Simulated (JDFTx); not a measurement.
Wanted: the native input for a JDFTx 1.7.0 (patched build) run.

- Task: band structure
- Functional: PBEsol
- Potentials or basis: PseudoDojo-SR-PBEsol-0.4.1-standard with smoothed tails
- Cutoff: 1143 eV
- Density cutoff: 9143 eV
- k mesh: 8 × 8 × 8
- Occupations: fermi-dirac, width 0.05 eV
- Spin: no spin polarisation
- Band ratio of the Davidson solver: 1.3
- Local potential set to -Z/r beyond: 6 bohr
- Bands: 15
- Density cutoff over wavefunction cutoff: 8
- Max SCF steps: 30
- SCF threshold on the energy: 1e-06 Ha
- Solver of the electrons: minimize
- Further solve for the empty bands: no
- Start: density of an earlier self-consistent run, held fixed
- Path: G-X-W-K-G-L-U-W-L-K-U-X

Crystal: AlAs.

```
As Al
1.0
     0.00000    2.83040    2.83040
     2.83040    0.00000    2.83040
     2.83040    2.83040    0.00000
As Al
1 1
Direct
  0.75000 0.75000 0.75000
  0.00000 0.00000 0.00000
```

One way to write it, as run:

bands.in

```
lattice \
    0.0000000000     5.3486808231     5.3486808231 \
    5.3486808231     0.0000000000     5.3486808231 \
    5.3486808231     5.3486808231     0.0000000000
coords-type Lattice
ion As     0.7500000000     0.7500000000     0.7500000000 1
ion Al     0.0000000000     0.0000000000     0.0000000000 1

ion-species pseudo/As.upf
ion-species pseudo/Al.upf
elec-cutoff 42 336
elec-ex-corr gga-PBEsol
elec-smearing Fermi 0.0018374661
elec-n-bands 15
electronic-minimize nIterations 30 energyDiffThreshold 1e-06
davidson-band-ratio 1.3
forces-output-coords Cartesian
include path.kpoints
symmetries none
fix-electron-density run.$VAR

dump-name bands.$VAR
dump End Ecomponents EigStats BandEigs Kpoints Forces
```

path.kpoints

```
kpoint +0.0000000000 +0.0000000000 +0.0000000000 0.020000000000
kpoint +0.0714285714 +0.0000000000 +0.0714285714 0.020000000000
kpoint +0.1428571429 +0.0000000000 +0.1428571429 0.020000000000
kpoint +0.2142857143 +0.0000000000 +0.2142857143 0.020000000000
kpoint +0.2857142857 +0.0000000000 +0.2857142857 0.020000000000
kpoint +0.3571428571 +0.0000000000 +0.3571428571 0.020000000000
kpoint +0.4285714286 +0.0000000000 +0.4285714286 0.020000000000
kpoint +0.5000000000 +0.0000000000 +0.5000000000 0.020000000000
kpoint +0.5000000000 +0.0833333333 +0.5833333333 0.020000000000
kpoint +0.5000000000 +0.1666666667 +0.6666666667 0.020000000000
kpoint +0.5000000000 +0.2500000000 +0.7500000000 0.020000000000
kpoint +0.4375000000 +0.3125000000 +0.7500000000 0.020000000000
kpoint +0.3750000000 +0.3750000000 +0.7500000000 0.020000000000
kpoint +0.3281250000 +0.3281250000 +0.6562500000 0.020000000000
kpoint +0.2812500000 +0.2812500000 +0.5625000000 0.020000000000
kpoint +0.2343750000 +0.2343750000 +0.4687500000 0.020000000000
kpoint +0.1875000000 +0.1875000000 +0.3750000000 0.020000000000
kpoint +0.1406250000 +0.1406250000 +0.2812500000 0.020000000000
kpoint +0.0937500000 +0.0937500000 +0.1875000000 0.020000000000
kpoint +0.0468750000 +0.0468750000 +0.0937500000 0.020000000000
kpoint +0.0000000000 +0.0000000000 +0.0000000000 0.020000000000
kpoint +0.0833333333 +0.0833333333 +0.0833333333 0.020000000000
kpoint +0.1666666667 +0.1666666667 +0.1666666667 0.020000000000
kpoint +0.2500000000 +0.2500000000 +0.2500000000 0.020000000000
kpoint +0.3333333333 +0.3333333333 +0.3333333333 0.020000000000
kpoint +0.4166666667 +0.4166666667 +0.4166666667 0.020000000000
kpoint +0.5000000000 +0.5000000000 +0.5000000000 0.020000000000
kpoint +0.5250000000 +0.4500000000 +0.5250000000 0.020000000000
kpoint +0.5500000000 +0.4000000000 +0.5500000000 0.020000000000
kpoint +0.5750000000 +0.3500000000 +0.5750000000 0.020000000000
kpoint +0.6000000000 +0.3000000000 +0.6000000000 0.020000000000
kpoint +0.6250000000 +0.2500000000 +0.6250000000 0.020000000000
kpoint +0.5625000000 +0.2500000000 +0.6875000000 0.020000000000
kpoint +0.5000000000 +0.2500000000 +0.7500000000 0.020000000000
kpoint +0.5000000000 +0.2916666667 +0.7083333333 0.020000000000
kpoint +0.5000000000 +0.3333333333 +0.6666666667 0.020000000000
kpoint +0.5000000000 +0.3750000000 +0.6250000000 0.020000000000
kpoint +0.5000000000 +0.4166666667 +0.5833333333 0.020000000000
kpoint +0.5000000000 +0.4583333333 +0.5416666667 0.020000000000
kpoint +0.5000000000 +0.5000000000 +0.5000000000 0.020000000000
kpoint +0.4791666667 +0.4791666667 +0.5416666667 0.020000000000
kpoint +0.4583333333 +0.4583333333 +0.5833333333 0.020000000000
kpoint +0.4375000000 +0.4375000000 +0.6250000000 0.020000000000
kpoint +0.4166666667 +0.4166666667 +0.6666666667 0.020000000000
kpoint +0.3958333333 +0.3958333333 +0.7083333333 0.020000000000
kpoint +0.3750000000 +0.3750000000 +0.7500000000 0.020000000000
kpoint +0.6250000000 +0.2500000000 +0.6250000000 0.020000000000
kpoint +0.5833333333 +0.1666666667 +0.5833333333 0.020000000000
kpoint +0.5416666667 +0.0833333333 +0.5416666667 0.020000000000
kpoint +0.5000000000 +0.0000000000 +0.5000000000 0.020000000000
```

Potentials or basis: PseudoDojo-SR-PBEsol-0.4.1-standard with smoothed tails.

Run with:

```console
$ jdftx -c 1 -i bands.in -o bands.out
```

It gave:

```
Band gap along the path : 1.33 eV, indirect (least direct gap 1.95 eV)
```

It took 44 s on 1 thread of Arm Neoverse V2, with other jobs on the host, peak memory 0.12 GiB.
